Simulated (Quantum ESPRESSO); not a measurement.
# HgS (F-43m) in Quantum ESPRESSO: notebook, part 2 of 2

Quantum ESPRESSO 7.5. The steps go on from the part before.

### Step 5. Band structure, PBE

The input, pw.in:

```
&CONTROL
  calculation = 'scf'
  prefix = 'pwscf'
  outdir = './tmp'
  pseudo_dir = './pseudo'
  tprnfor = .true.
  tstress = .true.
  disk_io = 'low'
/
&SYSTEM
  ibrav = 0
  nat = 2
  ntyp = 2
  ecutwfc = 90
  nbnd = 20
  occupations = 'smearing'
  smearing = 'fd'
  degauss = 0.00367493
/
&ELECTRONS
  conv_thr = 4d-10
  electron_maxstep = 120
  mixing_beta = 0.5
/
ATOMIC_SPECIES
Hg   200.5920 Hg.upf
S     32.0600 S.upf
CELL_PARAMETERS angstrom
   0.0000000000    2.9258500000    2.9258500000
   2.9258500000    0.0000000000    2.9258500000
   2.9258500000    2.9258500000    0.0000000000
ATOMIC_POSITIONS crystal
Hg     0.0000000000    0.0000000000    0.0000000000
S      0.7500000000    0.7500000000    0.7500000000
K_POINTS automatic
8 8 8 0 0 0
```

The input, bands.in:

```
&CONTROL
  calculation = 'bands'
  prefix = 'pwscf'
  outdir = './tmp'
  pseudo_dir = './pseudo'
  disk_io = 'low'
  verbosity = 'high'
/
&SYSTEM
  ibrav = 0
  nat = 2
  ntyp = 2
  ecutwfc = 90
  nbnd = 20
  occupations = 'smearing'
  smearing = 'fd'
  degauss = 0.00367493
/
&ELECTRONS
  conv_thr = 1d-08
  electron_maxstep = 120
  mixing_beta = 0.5
  diago_full_acc = .true.
  startingwfc = 'random'
/
ATOMIC_SPECIES
Hg   200.5920 Hg.upf
S     32.0600 S.upf
CELL_PARAMETERS angstrom
   0.0000000000    2.9258500000    2.9258500000
   2.9258500000    0.0000000000    2.9258500000
   2.9258500000    2.9258500000    0.0000000000
ATOMIC_POSITIONS crystal
Hg     0.0000000000    0.0000000000    0.0000000000
S      0.7500000000    0.7500000000    0.7500000000
K_POINTS crystal
60
 0.0000000000  0.0000000000  0.0000000000 1
 0.0625000000  0.0000000000  0.0625000000 1
 0.1250000000  0.0000000000  0.1250000000 1
 0.1875000000  0.0000000000  0.1875000000 1
 0.2500000000  0.0000000000  0.2500000000 1
 0.3125000000  0.0000000000  0.3125000000 1
 0.3750000000  0.0000000000  0.3750000000 1
 0.4375000000  0.0000000000  0.4375000000 1
 0.5000000000  0.0000000000  0.5000000000 1
 0.5000000000  0.0625000000  0.5625000000 1
 0.5000000000  0.1250000000  0.6250000000 1
 0.5000000000  0.1875000000  0.6875000000 1
 0.5000000000  0.2500000000  0.7500000000 1
 0.4375000000  0.3125000000  0.7500000000 1
 0.3750000000  0.3750000000  0.7500000000 1
 0.3375000000  0.3375000000  0.6750000000 1
 0.3000000000  0.3000000000  0.6000000000 1
 0.2625000000  0.2625000000  0.5250000000 1
 0.2250000000  0.2250000000  0.4500000000 1
 0.1875000000  0.1875000000  0.3750000000 1
 0.1500000000  0.1500000000  0.3000000000 1
 0.1125000000  0.1125000000  0.2250000000 1
 0.0750000000  0.0750000000  0.1500000000 1
 0.0375000000  0.0375000000  0.0750000000 1
 0.0000000000  0.0000000000  0.0000000000 1
 0.0625000000  0.0625000000  0.0625000000 1
 0.1250000000  0.1250000000  0.1250000000 1
 0.1875000000  0.1875000000  0.1875000000 1
 0.2500000000  0.2500000000  0.2500000000 1
 0.3125000000  0.3125000000  0.3125000000 1
 0.3750000000  0.3750000000  0.3750000000 1
 0.4375000000  0.4375000000  0.4375000000 1
 0.5000000000  0.5000000000  0.5000000000 1
 0.5250000000  0.4500000000  0.5250000000 1
 0.5500000000  0.4000000000  0.5500000000 1
 0.5750000000  0.3500000000  0.5750000000 1
 0.6000000000  0.3000000000  0.6000000000 1
 0.6250000000  0.2500000000  0.6250000000 1
 0.5833333333  0.2500000000  0.6666666667 1
 0.5416666667  0.2500000000  0.7083333333 1
 0.5000000000  0.2500000000  0.7500000000 1
 0.5000000000  0.2857142857  0.7142857143 1
 0.5000000000  0.3214285714  0.6785714286 1
 0.5000000000  0.3571428571  0.6428571429 1
 0.5000000000  0.3928571429  0.6071428571 1
 0.5000000000  0.4285714286  0.5714285714 1
 0.5000000000  0.4642857143  0.5357142857 1
 0.5000000000  0.5000000000  0.5000000000 1
 0.4821428571  0.4821428571  0.5357142857 1
 0.4642857143  0.4642857143  0.5714285714 1
 0.4464285714  0.4464285714  0.6071428571 1
 0.4285714286  0.4285714286  0.6428571429 1
 0.4107142857  0.4107142857  0.6785714286 1
 0.3928571429  0.3928571429  0.7142857143 1
 0.3750000000  0.3750000000  0.7500000000 1
 0.6250000000  0.2500000000  0.6250000000 1
 0.5937500000  0.1875000000  0.5937500000 1
 0.5625000000  0.1250000000  0.5625000000 1
 0.5312500000  0.0625000000  0.5312500000 1
 0.5000000000  0.0000000000  0.5000000000 1
```

Potentials or basis: PseudoDojo 0.5 SR PBE stringent.

Launch:

```console
OMP_NUM_THREADS=1 pw.x -in pw.in > pw.out
OMP_NUM_THREADS=1 pw.x -in bands.in > bands.out
```

pw.out:

```text
This program is part of the open-source Quantum ESPRESSO suite
     for quantum simulation of materials; please cite
[... 9 lines left out ...]
     --------------------
     sticks:   dense  smooth     PW     G-vecs:    dense   smooth      PW
     Sum        1519    1519    433                39189    39189    5985

     Using Slab Decomposition

     bravais-lattice index     =            0
     lattice parameter (alat)  =       7.8193  a.u.
     unit-cell volume          =     338.0514 (a.u.)^3
     number of atoms/cell      =            2
     number of atomic types    =            2
     number of electrons       =        26.00
     number of Kohn-Sham states=           20
     kinetic-energy cutoff     =      90.0000  Ry
     charge density cutoff     =     360.0000  Ry
     scf convergence threshold =      4.0E-10
     mixing beta               =       0.5000
     number of iterations used =            8  plain     mixing
     Exchange-correlation= PBE
[... 318 lines left out ...]
  -106.0467 -54.3942 -54.3939 -54.3938  -4.1822   1.5124   1.8336   1.9434
     2.2972   2.8032   3.3664   5.7963   6.0468  11.8851  12.4918  16.5738
    16.8313  18.8055  20.4929  21.1226

          k =-0.7071 0.3536 0.0000 (  4888 PWs)   bands (ev):

  -106.0467 -54.3941 -54.3940 -54.3938  -4.1831   1.6219   1.7725   2.0662
     2.1350   2.9731   3.2203   5.5532   6.0518  12.1937  13.6793  15.1313
    16.2534  18.9917  20.9638  21.0031

     the Fermi energy is     8.4322 ev

!    total energy              =    -353.97459080 Ry
     estimated scf accuracy    <          2.6E-10 Ry
     smearing contrib. (-TS)   =      -0.00004550 Ry
     internal energy E=F+TS    =    -353.97454530 Ry

     The total energy is F=E-TS. E is the sum of the following terms:
     one-electron contribution =    -199.40535103 Ry
     hartree contribution      =     104.79266146 Ry
     xc contribution           =     -61.18473277 Ry
     ewald contribution        =    -198.17712295 Ry

     convergence has been achieved in   8 iterations

     Forces acting on atoms (cartesian axes, Ry/au):

     atom    1 type  1   force =    -0.00000000    0.00000000    0.00000000
     atom    2 type  2   force =    -0.00000000   -0.00000000   -0.00000000

     Total force =     0.000000     Total SCF correction =     0.000000

     Computing stress (Cartesian axis) and pressure

          total   stress  (Ry/bohr**3)                   (kbar)     P=       41.64
   0.00028308  -0.00000000  -0.00000000           41.64       -0.00       -0.00
  -0.00000000   0.00028308  -0.00000000           -0.00       41.64       -0.00
  -0.00000000  -0.00000000   0.00028308           -0.00       -0.00       41.64

=------------------------------------------------------------------------------=
   JOB DONE.
=------------------------------------------------------------------------------=
```

Hardware: 1 thread of Arm Neoverse V2, shared host.

Results:

* Free energy: -4816.0697 eV
* Pressure: 4.2 GPa
* Band gap on the k mesh: none (metal or under the smearing width)

Levels at the corners of the path, in eV from the Fermi level:
```tsv
point	band 10	band 11	band 12	band 13	band 14	band 15	band 16	band 17
Γ	-6.24	-0.51	-0.06	-0.06	-0.06	5.95	5.95	5.95
X	-5.80	-4.92	-2.39	-2.39	3.17	3.38	8.46	10.19
W	-5.46	-5.21	-2.88	-2.38	3.76	5.25	6.70	7.82
K	-5.60	-5.16	-2.93	-1.94	3.28	4.66	8.07	8.45
Γ	-6.24	-0.51	-0.06	-0.06	-0.06	5.95	5.95	5.95
L	-5.83	-5.57	-1.03	-1.03	1.55	6.69	6.69	6.87
U	-5.60	-5.16	-2.93	-1.94	3.28	4.66	8.07	8.45
W	-5.46	-5.21	-2.88	-2.38	3.76	5.25	6.70	7.82
L	-5.83	-5.57	-1.03	-1.03	1.55	6.69	6.69	6.87
K	-5.60	-5.16	-2.93	-1.94	3.28	4.66	8.07	8.45
U	-5.60	-5.16	-2.93	-1.94	3.28	4.66	8.07	8.45
X	-5.80	-4.92	-2.39	-2.39	3.17	3.38	8.46	10.19
```

Caveat: spin-orbit coupling is left out, which moves the levels of the heavy elements.

### Step 6. Band structure, PBE

Edit pw.in of step 5 so:

```diff
@@ -13,3 +13,3 @@
   ntyp = 2
-  ecutwfc = 90
+  ecutwfc = 66
   nbnd = 20
@@ -25,4 +25,4 @@
 ATOMIC_SPECIES
-Hg   200.5920 Hg.upf
-S     32.0600 S.upf
+Hg   200.5920 Hg_ONCV_PBE-1.2.upf
+S     32.0600 S_ONCV_PBE-1.2.upf
 CELL_PARAMETERS angstrom
```

Edit bands.in of step 5 so:

```diff
@@ -12,3 +12,3 @@
   ntyp = 2
-  ecutwfc = 90
+  ecutwfc = 66
   nbnd = 20
@@ -26,4 +26,4 @@
 ATOMIC_SPECIES
-Hg   200.5920 Hg.upf
-S     32.0600 S.upf
+Hg   200.5920 Hg_ONCV_PBE-1.2.upf
+S     32.0600 S_ONCV_PBE-1.2.upf
 CELL_PARAMETERS angstrom
```

Potentials or basis: SG15 PBE 1.2.

Launch:

```console
OMP_NUM_THREADS=1 pw.x -in pw.in > pw.out
OMP_NUM_THREADS=1 pw.x -in bands.in > bands.out
```

pw.out:

```text
This program is part of the open-source Quantum ESPRESSO suite
     for quantum simulation of materials; please cite
[... 9 lines left out ...]
     --------------------
     sticks:   dense  smooth     PW     G-vecs:    dense   smooth      PW
     Sum        1111    1111    313                24357    24357    3839

     Using Slab Decomposition

     bravais-lattice index     =            0
     lattice parameter (alat)  =       7.8193  a.u.
     unit-cell volume          =     338.0514 (a.u.)^3
     number of atoms/cell      =            2
     number of atomic types    =            2
     number of electrons       =        26.00
     number of Kohn-Sham states=           20
     kinetic-energy cutoff     =      66.0000  Ry
     charge density cutoff     =     264.0000  Ry
     scf convergence threshold =      4.0E-10
     mixing beta               =       0.5000
     number of iterations used =            8  plain     mixing
     Exchange-correlation= PBE
                           (   1   4   3   4   0   0   0)

     celldm(1)=   7.819265  celldm(2)=   0.000000  celldm(3)=   0.000000
     celldm(4)=   0.000000  celldm(5)=   0.000000  celldm(6)=   0.000000

     crystal axes: (cart. coord. in units of alat)
               a(1) = (   0.000000   0.707107   0.707107 )
               a(2) = (   0.707107   0.000000   0.707107 )
               a(3) = (   0.707107   0.707107   0.000000 )

     reciprocal axes: (cart. coord. in units 2 pi/alat)
               b(1) = ( -0.707107  0.707107  0.707107 )
               b(2) = (  0.707107 -0.707107  0.707107 )
               b(3) = (  0.707107  0.707107 -0.707107 )

     PseudoPot. # 1 for Hg read from file:
     Hg_ONCV_PBE-1.2.upf
     Pseudo is Norm-conserving, Zval = 20.0
     Generated using ONCVPSP code by D. R. Hamann
     Using radial grid of  602 points,  8 beta functions with:
                l(1) =   0
                l(2) =   0
                l(3) =   1
                l(4) =   1
                l(5) =   2
                l(6) =   2
                l(7) =   3
                l(8) =   3

     PseudoPot. # 2 for S  read from file:
     S_ONCV_PBE-1.2.upf
     Pseudo is Norm-conserving, Zval =  6.0
     Generated using ONCVPSP code by D. R. Hamann
     Using radial grid of  602 points,  4 beta functions with:
                l(1) =   0
                l(2) =   0
                l(3) =   1
                l(4) =   1

     atomic species   valence    mass     pseudopotential
     Hg               20.00   200.59200     Hg( 1.00)
     S                 6.00    32.06000     S ( 1.00)

     24 Sym. Ops. (no inversion) found

   Cartesian axes

     site n.     atom                  positions (alat units)
         1        Hg     tau(   1) = (   0.0000000   0.0000000   0.0000000  )
         2        S      tau(   2) = (   1.0606602   1.0606602   1.0606602  )

     number of k points=    29  Fermi-Dirac smearing, width (Ry)=  0.0037
                       cart. coord. in units 2pi/alat
        k(    1) = (   0.0000000   0.0000000   0.0000000), wk =   0.0039062
        k(    2) = (   0.0883883   0.0883883  -0.0883883), wk =   0.0312500
        k(    3) = (   0.1767767   0.1767767  -0.1767767), wk =   0.0312500
        k(    4) = (   0.2651650   0.2651650  -0.2651650), wk =   0.0312500
        k(    5) = (  -0.3535534  -0.3535534   0.3535534), wk =   0.0156250
        k(    6) = (   0.1767767   0.0000000   0.0000000), wk =   0.0234375
[... 21 lines left out ...]
        k(   28) = (  -0.7071068   0.1767767  -0.0000000), wk =   0.0468750
        k(   29) = (  -0.7071068   0.3535534   0.0000000), wk =   0.0234375

     Dense  grid:    24357 G-vectors     FFT dimensions: (  45,  45,  45)

     Initial potential from superposition of free atoms

     starting charge      25.9707, renormalised to      26.0000
     Starting wfcs are random

     Self-consistent Calculation

     iteration #  1     ecut=    66.00 Ry     beta= 0.50
     Davidson diagonalization with overlap
     ethr =  1.00E-02,  avg # of iterations =  9.9

     Threshold (ethr) on eigenvalues was too large:
     Diagonalizing with lowered threshold

     Davidson diagonalization with overlap
     ethr =  5.04E-04,  avg # of iterations =  2.1

     total energy              =    -330.71245722 Ry
     estimated scf accuracy    <       0.12076331 Ry
[... 57 lines left out ...]
     iteration # 10     ecut=    66.00 Ry     beta= 0.50
     Davidson diagonalization with overlap
     ethr =  4.29E-12,  avg # of iterations =  2.0

     End of self-consistent calculation

          k = 0.0000 0.0000 0.0000 (  3119 PWs)   bands (ev):

  -106.0926 -54.4325 -54.4325 -54.4325  -4.9448   1.2482   1.2482   1.2482
     2.1627   2.1627   7.8862   8.3403   8.3403   8.3403  14.3826  14.3826
    14.3826  18.2984  19.9184  19.9184

          k = 0.0884 0.0884-0.0884 (  3062 PWs)   bands (ev):
[... 19 lines left out ...]
  -106.0926 -54.4334 -54.4327 -54.4327  -4.4000   1.4544   1.4544   2.2334
     2.2334   2.5689   2.8217   7.3626   7.3626   9.9473  15.1260  15.1260
    15.2678  18.5009  20.3582  20.3582

          k = 0.1768 0.0000 0.0000 (  3047 PWs)   bands (ev):

  -106.0926 -54.4326 -54.4326 -54.4326  -4.8431   1.2387   1.3207   1.3207
     2.1306   2.1855   6.8009   7.9496   7.9496   9.5111  13.5390  14.8350
    14.8350  18.2971  19.7486  19.8915

          k = 0.2652 0.0884-0.0884 (  3055 PWs)   bands (ev):
[... 25 lines left out ...]
  -106.0926 -54.4331 -54.4327 -54.4326  -4.5617   1.4178   1.4270   1.5632
     2.1361   2.2291   4.8579   6.9342   7.7628  10.3954  14.0414  14.8019
    15.1351  18.4846  19.6430  20.1392

          k = 0.0000-0.1768 0.1768 (  3060 PWs)   bands (ev):

  -106.0926 -54.4328 -54.4326 -54.4326  -4.7544   1.3138   1.3288   1.3754
     2.1333   2.1883   6.0847   7.5253   8.1081   9.8116  13.7022  14.7765
    14.8892  18.5216  19.2120  20.2615

          k = 0.3536 0.0000 0.0000 (  3066 PWs)   bands (ev):

  -106.0926 -54.4329 -54.4327 -54.4327  -4.5903   1.2632   1.5187   1.5187
     2.0871   2.2412   5.5382   7.1054   7.1054  10.7863  12.4496  15.9736
    15.9736  16.8291  19.8234  22.1243

          k = 0.4419 0.0884-0.0884 (  3058 PWs)   bands (ev):
[... 13 lines left out ...]
  -106.0926 -54.4332 -54.4330 -54.4327  -4.2999   1.5027   1.6262   2.0864
     2.1948   2.5044   3.3907   5.7339   6.9318  11.4190  13.7682  15.5909
    16.0185  18.5199  19.5328  21.4323

          k = 0.0000-0.3536 0.3536 (  3054 PWs)   bands (ev):

  -106.0926 -54.4331 -54.4329 -54.4327  -4.4045   1.4924   1.5283   1.8386
     2.1383   2.2843   4.1957   5.9810   7.3795  11.1596  14.1987  14.5838
    15.5922  18.6385  20.2465  21.0833

          k = 0.5303-0.0000 0.0000 (  3058 PWs)   bands (ev):

  -106.0926 -54.4332 -54.4328 -54.4328  -4.3284   1.3471   1.7615   1.7615
     2.2341   2.2977   4.2783   6.3254   6.3254  11.4850  11.8945  16.5820
    17.4902  17.4902  19.7546  22.7592

          k =-0.0884-0.6187 0.6187 (  3065 PWs)   bands (ev):

  -106.0926 -54.4333 -54.4329 -54.4328  -4.2458   1.4226   1.8179   1.8467
     2.2954   2.5315   3.6373   5.8814   6.2020  11.6255  12.2241  16.4859
    17.6138  18.1861  20.2345  21.4805

          k = 0.0000-0.5303 0.5303 (  3080 PWs)   bands (ev):

  -106.0926 -54.4332 -54.4330 -54.4328  -4.2347   1.4979   1.7646   1.9620
     2.2406   2.8005   3.2338   5.4650   6.4523  11.6832  13.0663  16.4854
    16.8872  17.5200  20.0708  21.8341

          k =-0.7071 0.0000 0.0000 (  3026 PWs)   bands (ev):

  -106.0926 -54.4334 -54.4329 -54.4329  -4.2178   1.3801   1.8816   1.8816
     2.3213   2.5936   3.4807   6.0048   6.0048  11.5810  11.7858  16.8648
    18.6082  18.6082  19.7263  21.2847

          k = 0.3536 0.1768 0.0000 (  3056 PWs)   bands (ev):

  -106.0926 -54.4330 -54.4327 -54.4326  -4.5359   1.3657   1.4981   1.5694
     2.1224   2.2441   5.0227   6.6927   7.4088  10.8472  13.1738  14.9953
    15.8404  17.8421  19.9816  21.4759

          k =-0.2652-0.4419 0.6187 (  3058 PWs)   bands (ev):
[... 19 lines left out ...]
  -106.0926 -54.4332 -54.4330 -54.4328  -4.2462   1.5384   1.7052   1.9783
     2.1987   2.7163   3.3605   5.5987   6.3322  11.8745  13.3253  15.3700
    16.8890  18.1858  20.5333  21.1845

          k = 0.0000-0.3536 0.5303 (  3074 PWs)   bands (ev):

  -106.0926 -54.4332 -54.4330 -54.4328  -4.2735   1.5551   1.6381   2.0528
     2.1554   2.5433   3.5312   5.5395   6.6221  11.7996  13.8130  14.7647
    16.8997  18.0800  19.8960  21.7899

          k =-0.7071 0.1768-0.0000 (  3062 PWs)   bands (ev):

  -106.0926 -54.4333 -54.4329 -54.4329  -4.2186   1.4778   1.8007   1.9102
     2.2636   2.7694   3.3320   5.7605   6.0111  11.8610  12.4696  16.5635
    16.8224  18.7869  20.5783  21.1883

          k =-0.7071 0.3536 0.0000 (  3052 PWs)   bands (ev):

  -106.0926 -54.4332 -54.4331 -54.4329  -4.2194   1.5878   1.7396   2.0318
     2.1025   2.9393   3.1855   5.5177   6.0163  12.1677  13.6621  15.1122
    16.2535  18.9738  21.0313  21.0355

     the Fermi energy is     8.3978 ev

!    total energy              =    -330.75339881 Ry
     estimated scf accuracy    <          2.9E-11 Ry
     smearing contrib. (-TS)   =      -0.00004549 Ry
     internal energy E=F+TS    =    -330.75335331 Ry

     The total energy is F=E-TS. E is the sum of the following terms:
     one-electron contribution =    -206.59360650 Ry
     hartree contribution      =     106.04176936 Ry
     xc contribution           =     -32.02439321 Ry
     ewald contribution        =    -198.17712296 Ry

     convergence has been achieved in  10 iterations

     Forces acting on atoms (cartesian axes, Ry/au):

     atom    1 type  1   force =     0.00000000    0.00000000    0.00000000
     atom    2 type  2   force =    -0.00000000   -0.00000000   -0.00000000

     Total force =     0.000000     Total SCF correction =     0.000000

     Computing stress (Cartesian axis) and pressure

          total   stress  (Ry/bohr**3)                   (kbar)     P=       42.61
   0.00028966   0.00000000   0.00000000           42.61        0.00        0.00
   0.00000000   0.00028966   0.00000000            0.00       42.61        0.00
   0.00000000   0.00000000   0.00028966            0.00        0.00       42.61

=------------------------------------------------------------------------------=
   JOB DONE.
=------------------------------------------------------------------------------=
```

What came out:

```
Free energy            : -4500.1292 eV
Pressure               : 4.3 GPa
Band gap on the k mesh : none (metal or under the smearing width)
```

Levels at the corners of the path, in eV from the Fermi level:
| point | band 11 | band 12 | band 13 | band 14 | band 15 | band 16 |
| --- | --- | --- | --- | --- | --- | --- |
| Γ | -0.51 | -0.06 | -0.06 | -0.06 | 5.98 | 5.98 |
| X | -4.92 | -2.39 | -2.39 | 3.18 | 3.39 | 8.47 |
| W | -5.21 | -2.88 | -2.38 | 3.77 | 5.26 | 6.71 |
| K | -5.16 | -2.93 | -1.95 | 3.29 | 4.67 | 8.09 |
| Γ | -0.51 | -0.06 | -0.06 | -0.06 | 5.98 | 5.98 |
| L | -5.58 | -1.04 | -1.04 | 1.55 | 6.73 | 6.73 |
| U | -5.16 | -2.93 | -1.95 | 3.29 | 4.67 | 8.09 |
| W | -5.21 | -2.88 | -2.38 | 3.77 | 5.26 | 6.71 |
| L | -5.58 | -1.04 | -1.04 | 1.55 | 6.73 | 6.73 |
| K | -5.16 | -2.93 | -1.95 | 3.29 | 4.67 | 8.09 |
| U | -5.16 | -2.93 | -1.95 | 3.29 | 4.67 | 8.09 |
| X | -4.92 | -2.39 | -2.39 | 3.18 | 3.39 | 8.47 |

Caveat: spin-orbit coupling is left out, which moves the levels of the heavy elements.

### Step 7. The runs side by side

| potentials or basis | cutoff (eV) | gap on the mesh (eV) | pressure (GPa) |
| --- | --- | --- | --- |
| PseudoDojo 0.4 SR PBE stringent | 1225 | none | 4.2 |
| PseudoDojo 0.4.1 SR PBE standard | 898 | none | 4.1 |
| PseudoDojo 0.5 SR PBE standard | 1225 | none | 4.2 |
| PseudoDojo 0.5 SR PBE stringent | 1225 | none | 4.2 |
| SG15 PBE 1.2 | 898 | none | 4.3 |

Alike in all rows: task band structure; level PBE; no spin polarisation; cell as given; k mesh 8 × 8 × 8; smearing fermi-dirac 0.05 eV.

Caveats: spin-orbit coupling is left out, which moves the levels of the heavy elements.

Absolute energies hang on the potentials; compare differences alone.
